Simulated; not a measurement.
**CaMn2P2 (P-3m1): from the first guess to the electronic structure**

Aim: bring CaMn2P2 (P-3m1) to zero pressure, then compute its bands, density of states and charges.

Program: an electronic-structure code. Level of theory: DFT PBE, scalar-relativistic, plane waves, PAW. These are calculated values, not measurements.

Spin polarisation is switched off on purpose; where the compound carries moments, volume, stiffness and gap are then not the real material's.

**The experiment to reproduce.**

Q: What are the room-temperature lattice constants?
A: Single-crystal X-ray diffraction on Sn-flux-grown crystals gives a = 4.0973 ± 0.0001 Å and c = 6.8473 ± 0.0003 Å at 293 K [1], and a = 4.1013 ± 0.0003 Å and c = 6.8564 ± 0.0006 Å at room temperature [2]. The two cells differ by about 0.1% along each axis, more than the quoted uncertainties.

Q: Which cell suits a comparison with a zero-kelvin calculation?
A: The cell at 40 K, with a = 4.0887 ± 0.0001 Å and c = 6.8207 ± 0.0003 Å [1], lies below the magnetic transition and already includes most of the thermal contraction. It is an average cell, refined in the parent structure type, and leaves a possible superstructure unresolved.

Q: How does the compound order magnetically?
A: It becomes antiferromagnetic through a strong first-order transition at 69.8 ± 0.3 K, seen in the magnetic susceptibility and heat capacity [2]. The area of the heat-capacity peak, after background subtraction, gives a latent heat of about 152 J/mol [2].

Q: Is there a measured band gap?
A: The in-plane resistivity of single crystals shows an insulator, with activation energies of 40 meV between 250 and 400 K [1] and 88 ± 1 meV between 220 and 300 K [2]. Both sources call these energies intrinsic. They differ by about a factor of two, and both papers print the Arrhenius equation with a misplaced factor of 2.303, so the scale of these energies is uncertain. Neither energy is an optical gap; for ideal intrinsic conduction, the band gap would be about twice the activation energy.

Sources

[1] "First order transition in trigonal structure ${\textbf{Ca}}{\textbf{Mn}}_{2}{\textbf{P}}_{2}$" (2020, arXiv:2012.01863)
[2] "First-order transitions at the Neel temperatures of trigonal SrMn2P2 and CaMn2P2 single crystals containing corrugated-honeycomb Mn sublattices" (2021, arXiv:2105.02394)

The values used for the comparison:

From “First order transition in trigonal structure CaMn2P2”, 2020, arxiv:2012.01863, for a bulk crystal of CaMn2P2 at 293 K: lattice constant a 4.0973 ± 0.0001 Å; lattice constant c 6.8473 ± 0.0003 Å.

The results are compared with them further down.

## Step 1: The structure to begin with

Symmetry: P-3m1, No. 164, trigonal system. Conventional cell: a = 4.101 Å, b = 4.101 Å, c = 6.856 Å, α = 90.00°, β = 90.00°, γ = 120.00°. Ca (site symmetry -3m) is surrounded by 6 P at 3.01 Å. Around Mn (site symmetry 3m) lie 4 P at 2.37 to 2.49 Å. P (site symmetry 3m) is surrounded by 4 Mn at 2.37 to 2.49 Å and 3 Ca at 3.01 Å.

As a file:

```
Ca Mn P
1.0
     4.10130    0.00000    0.00000
    -2.05065    3.55183    0.00000
     0.00000    0.00000    6.85640
Ca Mn P
1 2 2
Direct
  0.00000 0.00000 0.00000
  0.33333 0.66667 0.61587
  0.66667 0.33333 0.38413
  0.66667 0.33333 0.72910
  0.33333 0.66667 0.27090
```

## Step 2: Full relaxation

Contents of input.yaml:

```yaml
crystal:
  lattice:
    - [4.1013, 0.0, 0.0]
    - [-2.05065, 3.55182999, 0.0]
    - [0.0, 0.0, 6.8564]
  atoms:
    - { symbol: Ca, position: [0.0, 0.0, 0.0] }
    - { symbol: Mn, position: [0.33333333, 0.66666667, 0.615869] }
    - { symbol: Mn, position: [0.66666667, 0.33333333, 0.384131] }
    - { symbol: P, position: [0.66666667, 0.33333333, 0.729099] }
    - { symbol: P, position: [0.33333333, 0.66666667, 0.270901] }
basis:
  ecutwfc: 420
  ecutrho_ratio: 4
kpoints:
  mp_grid: { grid: [12, 12, 6] }
hamiltonian:
  xc: pbe
scf:
  occupations: { method: gaussian, width: 0.05 }
output:
  forces: true
  stress: true
  eigenvalues: true
relax:
  f_tol: 0.01
  max_steps: 60
  cell: { stress_tol: 0.04 }
```

Command:

```
> dft run input.yaml --threads 1 --pin off --max-ram 2560MiB --backend cpu --events-out ev --progress --plain --runs-dir out
```

What it wrote:

```text
Warning: RAYON_NUM_THREADS=1 ignored (pool sized by the plan → 1); use --threads N
Engine: dft, aarch64-unknown-linux-gnu
Pseudopotentials: kind: paw
Pseudopotential: Ca, paw, valence charge 10, recommended cutoff 420 eV (normal), Ca.paw
Pseudopotential: Mn, paw, valence charge 15, recommended cutoff 420 eV (normal), Mn.paw
Pseudopotential: P, paw, valence charge 5, recommended cutoff 420 eV (normal), P.paw
Functional definition: PBE
  parameter kappa = 0.804
  parameter beta = 0.06672455060314922
  exchange = pbe_x(kappa = kappa, mu = beta*pi^2/3)
  correlation = pbe_c(beta = beta)
Crystal: 5 atoms, lattice volume = 99.878 Å³
Basis set: ecut = 420 eV, 1943 PW (Γ), exchange–correlation on 60×60×96 points (8 copies of the dense FFT grid, shifted against one another)
Bands: 30, of which v1, the nominal top of the filled ones, is band 25 counted from 1 (24 counted from 0)
Symmetry: 12 space group operations
Space group: P-3m1 (ITA 164), of the structure as read, at distance tolerance 4.6e-5 Å
k-points: 100 of 864
Non-local potential: Ca, projectors of the file, l = 0: 3, l = 1: 2, l = 2: 2
Non-local potential: Mn, projectors of the file, l = 0: 3, l = 1: 2, l = 2: 3, l = 3: 1
Non-local potential: P, projectors of the file, l = 0: 2, l = 1: 2, l = 2: 2
PAW form: soft (Blöchl's): semilocal exchange-correlation on the pseudo side does not see the compensation charge
PAW one-centre angular grid: Ca, 110 points (default); XC on 64 Gauss nodes
PAW one-centre angular grid: Mn, 590 points (default); XC on 64 Gauss nodes
PAW one-centre angular grid: P, 110 points (default); XC on 64 Gauss nodes
Initial density: superposition of atomic densities (neutral atoms: chi_scale 0, normalization atom), corrected by the library's trained network
Initial wavefunctions: pseudopotential atomic-orbital guess
Functional: x = pbe(κ = 0.804, μ = 0.2195149727645171), c = pbe(β = 0.06672455060314922)
SCF iter   1: F=—  HF=-11127.541344 eV  |F-HF|=—  |Δ(HF+E_count)|=         —  Δρ=4.07e-3  dr2=2.60e-2  ethr=1.77e-3  ⟨swp⟩=10.0  Hψ=15162  notcnv=0
preconditioner: auto → Kerker (q_TF=auto, 2.431 Å⁻¹)  [metal: Δε(μ)=0.000 eV  Ē_g=4.154 eV  σ=0.050 eV  W_gap=0.00  n_scr=22 (ndim 8)  ℏωp=18.9 eV  f_vac=0.000  D(μ)=10.55/eV (n_scr^D=134)]
SCF iter   2: F=—  HF=-11127.538217 eV  |F-HF|=—  |Δ(HF+E_count)|=   3.13e-3  Δρ=2.11e-3  dr2=8.68e-3  ethr=5.20e-5  ⟨swp⟩=2.0  Hψ=4689  notcnv=0  defer=12
SCF iter   3: F=—  HF=-11127.536972 eV  |F-HF|=—  |Δ(HF+E_count)|=   1.25e-3  Δρ=8.04e-4  dr2=2.11e-3  ethr=1.74e-5  ⟨swp⟩=2.0  Hψ=4497  notcnv=0  defer=12
SCF iter   4: F=—  HF=-11127.536729 eV  |F-HF|=—  |Δ(HF+E_count)|=   2.43e-4  Δρ=2.83e-4  dr2=3.74e-4  ethr=4.21e-6  ⟨swp⟩=1.4  Hψ=2997  notcnv=0  defer=12
SCF iter   5: F=—  HF=-11127.536670 eV  |F-HF|=—  |Δ(HF+E_count)|=   5.86e-5  Δρ=1.75e-4  dr2=2.79e-5  ethr=7.49e-7  ⟨swp⟩=2.0  Hψ=3959  notcnv=0  defer=12
SCF iter   6: F=—  HF=-11127.536648 eV  |F-HF|=—  |Δ(HF+E_count)|=   2.26e-5  Δρ=9.36e-5  dr2=6.69e-6  ethr=5.57e-8  ⟨swp⟩=2.0  Hψ=4079  notcnv=0  defer=12
SCF iter   7: F=—  HF=-11127.536649 eV  |F-HF|=—  |Δ(HF+E_count)|=   1.51e-6  Δρ=3.44e-5  dr2=1.08e-6  ethr=1.34e-8  ⟨swp⟩=2.1  Hψ=4217  notcnv=0  defer=12
SCF iter   8: F=-11127.536650 eV  HF=-11127.536650 eV  |F-HF|=1.86e-8  |Δ(HF+E_count)|=   2.80e-7  Δρ=4.00e-6  dr2=1.86e-8  ethr=2.00e-10  ⟨swp⟩=6.8  Hψ=15832  notcnv=0
SCF 1 converged in 8 iterations: F = -11127.536650 eV  dr2 = 1.86e-8
relax step   1: F+E_penalty+E_count = -11127.53664954 eV  Δ(F+E_penalty+E_count) = +0.000e0 eV  max|allowed force component| = 2.043e0 eV/Å  Δτ_max = 0.0000 Å  P = -17.391 GPa  Ω = 99.878 Å³  (8 SCF iters, dr2 threshold 1.00e-7 eV, accepted)
Crystal: 5 atoms, lattice volume = 88.680 Å³
Basis set: ecut = 420 eV, 1727 PW (Γ), exchange–correlation on 60×60×96 points (8 copies of the dense FFT grid, shifted against one another)
Initial density: handed on by an earlier stage of this run
Initial wavefunctions: those handed on with the density
iter 1 solved again at ethr=2.31e-4 eV; its pass at ethr=3.10e-3 eV (dr2=1.15e-1 eV) is discarded
SCF iter   1: F=—  HF=-11128.763476 eV  |F-HF|=—  |Δ(HF+E_count)|=         —  Δρ=1.33e-2  dr2=1.16e-1  ethr=2.31e-4  ⟨swp⟩=1.7  Hψ=19869  notcnv=0
preconditioner: auto → Kerker (q_TF=auto, 2.480 Å⁻¹)  [metal: Δε(μ)=0.004 eV  Ē_g=8.061 eV  σ=0.050 eV  W_gap=0.05  n_scr=22 (ndim 8)  ℏωp=22.3 eV  f_vac=0.000  D(μ)=9.37/eV (n_scr^D=134)]
SCF iter   2: F=—  HF=-11128.743953 eV  |F-HF|=—  |Δ(HF+E_count)|=   1.95e-2  Δρ=4.90e-3  dr2=2.13e-2  ethr=2.31e-4  ⟨swp⟩=2.7  Hψ=4146  notcnv=0
SCF iter   3: F=—  HF=-11128.738813 eV  |F-HF|=—  |Δ(HF+E_count)|=   5.14e-3  Δρ=1.66e-3  dr2=3.90e-3  ethr=4.25e-5  ⟨swp⟩=2.1  Hψ=4167  notcnv=0
SCF iter   4: F=—  HF=-11128.738273 eV  |F-HF|=—  |Δ(HF+E_count)|=   5.40e-4  Δρ=7.53e-4  dr2=6.93e-4  ethr=7.80e-6  ⟨swp⟩=2.3  Hψ=4482  notcnv=0
SCF iter   5: F=—  HF=-11128.738272 eV  |F-HF|=—  |Δ(HF+E_count)|=   5.48e-7  Δρ=3.18e-4  dr2=1.05e-4  ethr=1.39e-6  ⟨swp⟩=2.0  Hψ=3875  notcnv=0
SCF iter   6: F=—  HF=-11128.738264 eV  |F-HF|=—  |Δ(HF+E_count)|=   8.00e-6  Δρ=1.69e-4  dr2=1.84e-5  ethr=2.11e-7  ⟨swp⟩=1.9  Hψ=3309  notcnv=0
SCF iter   7: F=—  HF=-11128.738263 eV  |F-HF|=—  |Δ(HF+E_count)|=   9.98e-7  Δρ=2.31e-5  dr2=1.03e-6  ethr=3.69e-8  ⟨swp⟩=2.2  Hψ=4776  notcnv=0
SCF iter   8: F=-11128.738263 eV  HF=-11128.738263 eV  |F-HF|=8.21e-8  |Δ(HF+E_count)|=   1.12e-7  Δρ=8.40e-6  dr2=1.60e-7  ethr=1.00e-9  ⟨swp⟩=6.6  Hψ=13218  notcnv=0
SCF 2 converged in 8 iterations: F = -11128.738263 eV  dr2 = 1.60e-7
relax step   2: F+E_penalty+E_count = -11128.73826315 eV  Δ(F+E_penalty+E_count) = -1.202e0 eV  max|allowed force component| = 1.184e0 eV/Å  Δτ_max = 0.0507 Å  P = -9.526 GPa  Ω = 88.680 Å³  energy of the carried Pulay correction = +1.224e-3 eV  (8 SCF iters, dr2 threshold 5.00e-7 eV, accepted)
Crystal: 5 atoms, lattice volume = 79.629 Å³
Basis set: ecut = 420 eV, 1559 PW (Γ), exchange–correlation on 60×60×96 points (8 copies of the dense FFT grid, shifted against one another)
iter 1 solved again at ethr=1.34e-4 eV; its pass at ethr=3.10e-3 eV (dr2=6.71e-2 eV) is discarded
SCF iter   1: F=—  HF=-11129.037678 eV  |F-HF|=—  |Δ(HF+E_count)|=         —  Δρ=1.05e-2  dr2=6.67e-2  ethr=1.34e-4  ⟨swp⟩=2.0  Hψ=20298  notcnv=0
preconditioner: auto → Kerker (q_TF=auto, 2.525 Å⁻¹)  [metal: Δε(μ)=0.002 eV  Ē_g=8.485 eV  σ=0.050 eV  W_gap=0.03  n_scr=22 (ndim 8)  ℏωp=23.5 eV  f_vac=0.000  D(μ)=7.96/eV (n_scr^D=110)]
SCF iter   2: F=—  HF=-11129.024701 eV  |F-HF|=—  |Δ(HF+E_count)|=   1.30e-2  Δρ=5.57e-3  dr2=2.73e-2  ethr=1.33e-4  ⟨swp⟩=2.0  Hψ=3486  notcnv=0
SCF iter   3: F=—  HF=-11129.018552 eV  |F-HF|=—  |Δ(HF+E_count)|=   6.15e-3  Δρ=1.31e-3  dr2=2.31e-3  ethr=5.46e-5  ⟨swp⟩=2.0  Hψ=5746  notcnv=0
SCF iter   4: F=—  HF=-11129.018247 eV  |F-HF|=—  |Δ(HF+E_count)|=   3.05e-4  Δρ=5.18e-4  dr2=2.75e-4  ethr=4.62e-6  ⟨swp⟩=2.6  Hψ=4547  notcnv=0
SCF iter   5: F=—  HF=-11129.018255 eV  |F-HF|=—  |Δ(HF+E_count)|=   7.96e-6  Δρ=2.40e-4  dr2=5.86e-5  ethr=5.51e-7  ⟨swp⟩=2.0  Hψ=4035  notcnv=0
SCF iter   6: F=—  HF=-11129.018258 eV  |F-HF|=—  |Δ(HF+E_count)|=   2.80e-6  Δρ=3.70e-5  dr2=2.30e-6  ethr=1.17e-7  ⟨swp⟩=2.2  Hψ=5216  notcnv=0
SCF iter   7: F=-11129.018258 eV  HF=-11129.018258 eV  |F-HF|=1.80e-7  |Δ(HF+E_count)|=   2.87e-7  Δρ=2.02e-5  dr2=3.06e-7  ethr=1.00e-9  ⟨swp⟩=7.2  Hψ=16110  notcnv=0
SCF 3 converged in 7 iterations: F = -11129.018258 eV  dr2 = 3.06e-7
relax step   3: F+E_penalty+E_count = -11129.01825767 eV  Δ(F+E_penalty+E_count) = -2.800e-1 eV  max|allowed force component| = 7.370e-1 eV/Å  Δτ_max = 0.0951 Å  P = +4.903 GPa  Ω = 79.629 Å³  energy of the carried Pulay correction = +2.325e-3 eV  (7 SCF iters, dr2 threshold 5.00e-7 eV, accepted)
[... 11 lines left out ...]
relax step   4: F+E_penalty+E_count = -11129.07876446 eV  Δ(F+E_penalty+E_count) = -6.051e-2 eV  max|allowed force component| = 2.052e-1 eV/Å  Δτ_max = 0.0308 Å  P = -0.259 GPa  Ω = 81.771 Å³  energy of the carried Pulay correction = +2.054e-3 eV  (6 SCF iters, dr2 threshold 5.00e-7 eV, accepted)
[... 11 lines left out ...]
relax step   5: F+E_penalty+E_count = -11129.08758973 eV  Δ(F+E_penalty+E_count) = -8.825e-3 eV  max|allowed force component| = 1.203e-1 eV/Å  Δτ_max = 0.0198 Å  P = -0.218 GPa  Ω = 81.998 Å³  energy of the carried Pulay correction = +2.026e-3 eV  (6 SCF iters, dr2 threshold 5.00e-7 eV, accepted)
[... 10 lines left out ...]
relax step   6: F+E_penalty+E_count = -11129.09012265 eV  Δ(F+E_penalty+E_count) = -2.533e-3 eV  max|allowed force component| = 3.651e-2 eV/Å  Δτ_max = 0.0232 Å  P = +0.250 GPa  Ω = 81.743 Å³  energy of the carried Pulay correction = +2.058e-3 eV  (6 SCF iters, dr2 threshold 5.00e-7 eV, accepted)
[... 11 lines left out ...]
relax step   7: F+E_penalty+E_count = -11129.09058429 eV  Δ(F+E_penalty+E_count) = -4.616e-4 eV  max|allowed force component| = 1.794e-3 eV/Å  Δτ_max = 0.0054 Å  P = -0.000 GPa  Ω = 81.908 Å³  energy of the carried Pulay correction = +2.037e-3 eV  (6 SCF iters, dr2 threshold 5.00e-7 eV, accepted)
Basis set: ecut = 420 eV, 1619 PW (Γ), exchange–correlation on 54×54×90 points (8 copies of the dense FFT grid, shifted against one another)
Initial wavefunctions: pseudopotential atomic-orbital guess (no wavefunctions were taken with the density)
iter 1 solved again at ethr=3.53e-6 eV; its pass at ethr=3.10e-3 eV (dr2=1.77e-3 eV) is discarded
SCF iter   1: F=—  HF=-11129.088630 eV  |F-HF|=—  |Δ(HF+E_count)|=         —  Δρ=1.96e-4  dr2=5.69e-6  ethr=3.53e-6  ⟨swp⟩=3.0  Hψ=22026  notcnv=0
eigensolver tolerance schedule: the retry pair's looser diagonalisation over-reported the residual by 309.31 of it (diagonalisation noise at 0.55 of the residual, at the tolerance the schedule requests for it); recorded, not acted on — ethr = c·dr2/N_el stays at c = 1.0e-1
preconditioner: auto → Kerker (q_TF=auto, 2.513 Å⁻¹)  [metal: Δε(μ)=0.010 eV  Ē_g=8.333 eV  σ=0.050 eV  W_gap=0.11  n_scr=22 (ndim 8)  ℏωp=23.2 eV  f_vac=0.000  D(μ)=8.29/eV (n_scr^D=110)]
SCF iter   2: F=—  HF=-11129.088615 eV  |F-HF|=—  |Δ(HF+E_count)|=   1.49e-5  Δρ=1.32e-4  dr2=6.51e-6  ethr=1.14e-8  ⟨swp⟩=2.1  Hψ=5561  notcnv=0
SCF iter   3: F=—  HF=-11129.088615 eV  |F-HF|=—  |Δ(HF+E_count)|=   3.46e-7  Δρ=2.88e-5  dr2=5.66e-7  ethr=1.14e-8  ⟨swp⟩=2.0  Hψ=3677  notcnv=0
SCF iter   4: F=—  HF=-11129.088616 eV  |F-HF|=—  |Δ(HF+E_count)|=   8.63e-7  Δρ=8.77e-6  dr2=5.86e-8  ethr=1.13e-9  ⟨swp⟩=2.0  Hψ=3618  notcnv=0
SCF iter   5: F=—  HF=-11129.088616 eV  |F-HF|=—  |Δ(HF+E_count)|=   1.98e-8  Δρ=2.16e-6  dr2=4.86e-9  ethr=1.17e-10  ⟨swp⟩=2.1  Hψ=4214  notcnv=0
SCF iter   6: F=—  HF=-11129.088616 eV  |F-HF|=—  |Δ(HF+E_count)|=  1.86e-10  Δρ=3.18e-7  dr2=9.75e-11  ethr=9.72e-12  ⟨swp⟩=2.1  Hψ=3699  notcnv=0
SCF iter   7: F=-11129.088616 eV  HF=-11129.088616 eV  |F-HF|=5.46e-12  |Δ(HF+E_count)|=  9.09e-12  Δρ=1.36e-7  dr2=2.28e-11  ethr=1.00e-12  ⟨swp⟩=5.9  Hψ=13204  notcnv=0
SCF 8 converged in 7 iterations: F = -11129.088616 eV  dr2 = 2.28e-11
relax step   8: F+E_penalty+E_count = -11129.08861580 eV  Δ(F+E_penalty+E_count) = +1.968e-3 eV  max|allowed force component| = 1.961e-3 eV/Å  Δτ_max = 0.0000 Å  P = -0.002 GPa  Ω = 81.908 Å³  stress off target by 1.76e-2 GPa  SCF on the basis re-selected at this cell (its energy is not comparable with the rows above)  (7 SCF iters)
basis re-selected at this cell: Δ(F+E_penalty+E_count) = +1.968e-3 eV, ΔP = -0.002 GPa vs the last step (what re-selecting the basis moved, of the pressure what is left beyond the Pulay correction that the steps carried, after the strain that the cell walked since its last selection, with what the two solves' SCF thresholds leave and, on support functions, any second-order correction that the steps lacked; it is no measure of the basis error at this ecutwfc). The dense FFT grid was sized anew with the basis: this SCF ran on 27×27×45 points, the steps before it on 30×30×48, so part of this shift can come from that change (see relax.cell in the input reference). This SCF's stress stands 1.76e-2 GPa from its target on what of the cell is left free (relax.cell.stress_tol is 4.00e-2 GPa) and its largest allowed force component is 1.96e-3 eV/Å (relax.f_tol is 1.00e-2 eV/Å): within both
SCF converged after 7 iterations
Free energy (F): -11129.088616 eV
Harris-Foulkes:  -11129.088616 eV  (|F-HF|=5.46e-12)
Internal energy: -11129.078260 eV  (E = F + TS)
E sigma→0 (E₀):  -11129.083438 eV
Entropy (-TS):   -0.010355 eV (-2.071 meV/atom)
Fermi energy:    11.369105 eV
--- Per-component energies (eV) ---
  E_band       = -625.194570
  E_kinetic    = 1045.433116
  E_local      = -6155.663808  (includes V_loc(G=0)·N_el)
  E_nonlocal   = 609.113228
  E_hartree    = 2571.540462
  E_xc         = -493.754544
  E_vxc        = -592.073078  (∫ρ·V_xc dr)
  E_paw        = -4595.338674  (= ΣΔE_a)
  E_vpaw       = -675.084970  (= ΣTr[D̂ρ^β])
  E_aug_tail   = -0.000020  (compensation charges beyond the density's cutoff)
  E_ewald      = -4110.408019
  E_smearing   = -0.010355  (= −TS)
  E_closure    = 0.000000  (closes the sum)
  Σ components = -11129.088616   (vs F -11129.088616, Δ=0.00e0)
--- Forces (eV/Å), atoms counted from 1 ---
  atom   1  Ca     0.00000000     0.00000000     0.00000000
  atom   2  Mn     0.00000000    -0.00000000     0.00052261
  atom   3  Mn    -0.00000000     0.00000000    -0.00052261
  atom   4  P      0.00000000     0.00000000     0.00196105
  atom   5  P     -0.00000000     0.00000000    -0.00196105
  max |Σ_I F_I| component: 2.31e-18 eV/Å
--- Stress (GPa, compression-positive) ---
       -0.012121      -0.000000       0.000000
       -0.000000      -0.012121       0.000000
        0.000000       0.000000       0.017630
  P = ⅓ Tr σ = -0.0022 GPa (-0.022 kbar)
--- Band table (eV; the first three rows and the last of 100) ---
  k-point 0: bands = ["-67.5007", "-67.4725", "-36.3835", "-36.3835", "-36.3121", "-36.3121", "-36.1812", "-36.1023", "-29.0565", "-10.1277", "-10.0544", "-10.0544", "-0.7409", "0.7302", "6.2766", "7.7690", "7.7690", "7.8899", "7.9812", "7.9812", "10.2254", "10.2254", "11.0521", "11.5718", "11.5718", "13.5803", "13.5803", "13.5880", "14.7321", "15.0093"]
  k-point 1: bands = ["-67.5007", "-67.4724", "-36.3835", "-36.3835", "-36.3121", "-36.3121", "-36.1812", "-36.1023", "-29.0565", "-10.1281", "-10.0544", "-10.0544", "-0.6890", "0.6475", "6.3668", "7.7416", "7.7416", "7.8598", "8.0079", "8.0079", "10.2567", "10.2567", "11.0681", "11.5368", "11.5368", "13.2147", "13.5719", "13.5719", "14.7795", "14.7795"]
  k-point 2: bands = ["-67.5007", "-67.4724", "-36.3835", "-36.3835", "-36.3121", "-36.3121", "-36.1812", "-36.1023", "-29.0565", "-10.1289", "-10.0544", "-10.0544", "-0.5633", "0.4625", "6.5628", "7.6989", "7.6989", "7.7806", "8.0494", "8.0494", "10.3230", "10.3230", "11.1182", "11.4658", "11.4658", "12.7211", "13.5463", "13.5463", "14.5521", "14.5521"]
  k-point 99: bands = ["-67.4864", "-67.4864", "-36.4011", "-36.3664", "-36.3664", "-36.3034", "-36.1278", "-36.1278", "-29.0361", "-10.1947", "-10.1947", "-10.0707", "1.0782", "1.0782", "6.7104", "6.7104", "7.3335", "7.3717", "8.4447", "8.4447", "9.5538", "9.7680", "10.5867", "10.5867", "10.7364", "11.4835", "11.4835", "12.6137", "12.6137", "13.4227"]
--- Relaxed structure (7 steps of the walk, 7 accepted, 1 SCFs on fresh bases) ---
  F+E_penalty+E_count = -11129.08861580 eV   max|allowed force component| = 1.961e-3 eV/Å   (the final SCF, on the basis selected at the relaxed cell)
  cell:  # Å, volume = 81.9079 Å³
    - [3.7546636771716995, -5.674803365660902e-33, -3.2185226882965136e-17]
    - [-1.8773318385858497, 3.2516341270973856, 1.6092613441482562e-17]
    - [-5.380605894595422e-17, -4.933200529083434e-33, 6.708930804646444]
  atoms:
    - { symbol: Ca, position: [-1.5575608146854952e-34, -2.3496891604859684e-35, 1.0120316644167828e-18] }
    - { symbol: Mn, position: [0.33333333333333337, 0.6666666666666667, 0.6201200719946994] }
    - { symbol: Mn, position: [0.6666666666666667, 0.33333333333333337, 0.3798799280053005] }
    - { symbol: P, position: [0.6666666666666667, 0.33333333333333337, 0.7077044790664548] }
    - { symbol: P, position: [0.33333333333333337, 0.6666666666666667, 0.2922955209335453] }
```

It took 2.4 min on 1 thread of Arm Neoverse V1, shared host; peak memory 0.51 GiB.

How the relaxation went:

```
step  energy from step 1 (meV/atom)  largest force component (eV/Å)  pressure (GPa)  volume (Å³/atom)
   1                            0.0                           2.043          -17.39            19.976
   2                         -240.3                           1.184           -9.53            17.736
   3                         -296.3                           0.737            4.90            15.926
   4                         -308.4                           0.205           -0.26            16.354
   5                         -310.2                           0.120           -0.22            16.400
   6                         -310.7                           0.037            0.25            16.349
   7                         -310.8                           0.002            0.00            16.382
   8                         -310.4                           0.002            0.00            16.382
```

Step 1 is the start. Step 8 repeats the geometry before it on a plane-wave basis chosen anew for the final cell, which shifts the energy by +0.4 meV/atom. The run keeps the 12 symmetry operations that it found, so it can't reach a distortion that breaks them.

This gives: volume 16.382 Å³/atom, pressure 0.00 GPa, metallic.

[end of part 1 of 2]
